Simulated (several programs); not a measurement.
## Cd2TeSe (P3m1) from semi-empirical methods to plane-wave DFT

Cd2TeSe (P3m1) from a database of computed structures, relaxed with r2SCAN in the unnamed code, was computed with several methods. Space group P3m1 (No. 156), trigonal; a = 4.487 Å, c = 7.339 Å in the conventional setting, 32.00 Å³ an atom. Around Cd lie 1 Se at 2.66 Å and 3 Te at 2.80 Å; around Cd lie 3 Se at 2.71 Å and 1 Te at 2.84 Å; around Te lie 4 Cd at 2.80–2.84 Å; around Se lie 4 Cd at 2.66–2.71 Å. No spin polarisation and no zero-point or thermal motion.

```cif
data_structure
_symmetry_space_group_name_H-M 'P3m1'
_symmetry_Int_Tables_number 156
_cell_length_a 4.4874
_cell_length_b 4.4874
_cell_length_c 7.3392
_cell_angle_alpha 90.000
_cell_angle_beta 90.000
_cell_angle_gamma 120.000
_cell_volume 127.99
loop_
_atom_site_label
_atom_site_type_symbol
_atom_site_symmetry_multiplicity
_atom_site_Wyckoff_symbol
_atom_site_fract_x
_atom_site_fract_y
_atom_site_fract_z
_atom_site_occupancy
Cd1 Cd 1 c 0.66667 0.33333 0.48355 1
Cd2 Cd 1 a 0.00000 0.00000 0.01510 1
Te1 Te 1 a 0.00000 0.00000 0.62780 1
Se1 Se 1 c 0.66667 0.33333 0.12155 1
```

Gaps and times are for a single point on this cell; volume and bulk modulus come from each method's own relaxation or energy curve at fixed shape, which is too stiff where a cell has free coordinates or axes. Times are rough, from shared hosts (Arm Neoverse V1; Arm Neoverse V2). A dagger marks a closed or tiny gap in a crystal that DFT finds insulating: a failure of the method or a wrong SCF state. A double dagger marks a value from a curve with shape and coordinates held. PM6 (MOPAC), PM7 (MOPAC), GFN1-xTB (tblite), GFN2-xTB (tblite) treat a cluster of cells at its zone centre, which samples few k points: where these miss a band edge, the gap comes out too large for that reason alone. Gaps from k meshes are read at a limited set of points (mesh, symmetry points, PBE's band edges), so each method's own least gap may be somewhat smaller. Force fields have no electrons; where one was fitted to this phase, its volume and modulus reflect the fit. xTB and the PM methods were fitted mostly to molecules, and can miss a solid's gap by electronvolts. Minimal bases can be far off for gaps. Times of the plane-wave ladder aren't listed, since it ran on unlike processors and cards. GLLB-SC's gap includes the derivative discontinuity. G0W0 is at finite bands, cutoff and mesh. d marks a direct gap, i an indirect one (no mark: not told apart), a dash a value that wasn't computed or didn't pass its checks.

```json
{"method": "PBEsol", "kind": "semilocal", "gap (eV)": "–", "own volume (Å³/atom)": "31.09", "bulk modulus (GPa)": "–", "atoms computed": "4", "processor time": "–"}
{"method": "CdTeZnSeHgS0.sw (LAMMPS)", "kind": "force field", "gap (eV)": "–", "own volume (Å³/atom)": "30.73", "bulk modulus (GPa)": "47‡", "atoms computed": "4", "processor time": "–"}
{"method": "CdTeSe.bop.table (LAMMPS)", "kind": "force field", "gap (eV)": "–", "own volume (Å³/atom)": "30.67", "bulk modulus (GPa)": "42‡", "atoms computed": "4", "processor time": "–"}
{"method": "PM7 (MOPAC)", "kind": "semi-empirical", "gap (eV)": "4.60", "own volume (Å³/atom)": "31.49‡", "bulk modulus (GPa)": "125‡", "atoms computed": "cluster", "processor time": "–"}
{"method": "PM6 (MOPAC)", "kind": "semi-empirical", "gap (eV)": "2.14", "own volume (Å³/atom)": "–", "bulk modulus (GPa)": "–", "atoms computed": "cluster", "processor time": "–"}
{"method": "GFN1-xTB (tblite)", "kind": "tight binding", "gap (eV)": "0.00†", "own volume (Å³/atom)": "33.39‡", "bulk modulus (GPa)": "40‡", "atoms computed": "cluster", "processor time": "–"}
{"method": "GFN2-xTB (tblite)", "kind": "tight binding", "gap (eV)": "2.02", "own volume (Å³/atom)": "34.82‡", "bulk modulus (GPa)": "26‡", "atoms computed": "cluster", "processor time": "–"}
{"method": "light PBE (260 eV and a coarse mesh)", "kind": "light plane-wave", "gap (eV)": "0.21 d", "own volume (Å³/atom)": "–", "bulk modulus (GPa)": "–", "atoms computed": "4", "processor time": "4.3 s"}
{"method": "PBE/SZV (CP2K)", "kind": "small basis", "gap (eV)": "0.44 d", "own volume (Å³/atom)": "34.65‡", "bulk modulus (GPa)": "39‡", "atoms computed": "4", "processor time": "–"}
{"method": "PBE", "kind": "semilocal", "gap (eV)": "0.21 d", "own volume (Å³/atom)": "32.97", "bulk modulus (GPa)": "39‡", "atoms computed": "4", "processor time": "–"}
{"method": "LDA", "kind": "semilocal", "gap (eV)": "0", "own volume (Å³/atom)": "–", "bulk modulus (GPa)": "–", "atoms computed": "4", "processor time": "–"}
{"method": "PBE/DZVP (CP2K)", "kind": "small basis", "gap (eV)": "0.22 d", "own volume (Å³/atom)": "33.46‡", "bulk modulus (GPa)": "39‡", "atoms computed": "4", "processor time": "–"}
{"method": "r2SCAN", "kind": "semilocal", "gap (eV)": "0.67 d", "own volume (Å³/atom)": "32.00", "bulk modulus (GPa)": "45‡", "atoms computed": "4", "processor time": "–"}
{"method": "PBE/single zeta (GPAW)", "kind": "small basis", "gap (eV)": "0.32 d", "own volume (Å³/atom)": "–", "bulk modulus (GPa)": "–", "atoms computed": "4", "processor time": "–"}
{"method": "GLLB-SC (GPAW)", "kind": "model potential", "gap (eV)": "0.77", "own volume (Å³/atom)": "–", "bulk modulus (GPa)": "–", "atoms computed": "4", "processor time": "–"}
{"method": "PBE+SOC", "kind": "semilocal", "gap (eV)": "0.02 d", "own volume (Å³/atom)": "–", "bulk modulus (GPa)": "–", "atoms computed": "4", "processor time": "–"}
{"method": "HSE06", "kind": "hybrid", "gap (eV)": "1.04 d", "own volume (Å³/atom)": "–", "bulk modulus (GPa)": "–", "atoms computed": "4", "processor time": "–"}
{"method": "PBE0", "kind": "hybrid", "gap (eV)": "1.65 d", "own volume (Å³/atom)": "–", "bulk modulus (GPa)": "–", "atoms computed": "4", "processor time": "–"}
{"method": "G0W0@PBE (120 eV screening cutoff)", "kind": "many-body", "gap (eV)": "0.71", "own volume (Å³/atom)": "–", "bulk modulus (GPa)": "–", "atoms computed": "4", "processor time": "–"}
```

Against HSE06 (1.04 eV) and with closed or daggered gaps left aside, the nearest gap at the points sampled is that of GLLB-SC (GPAW) (-0.27 eV) and the farthest that of PM7 (MOPAC) (+3.56 eV). HSE06 is only a yardstick of convenience, and nearness to it can be luck.

Volumes against r2SCAN's: PBEsol -2.8 %, CdTeZnSeHgS0.sw (LAMMPS) -4.0 %, CdTeSe.bop.table (LAMMPS) -4.1 %, PBE +3.0 %.

Only the rows marked +SOC include spin-orbit coupling.
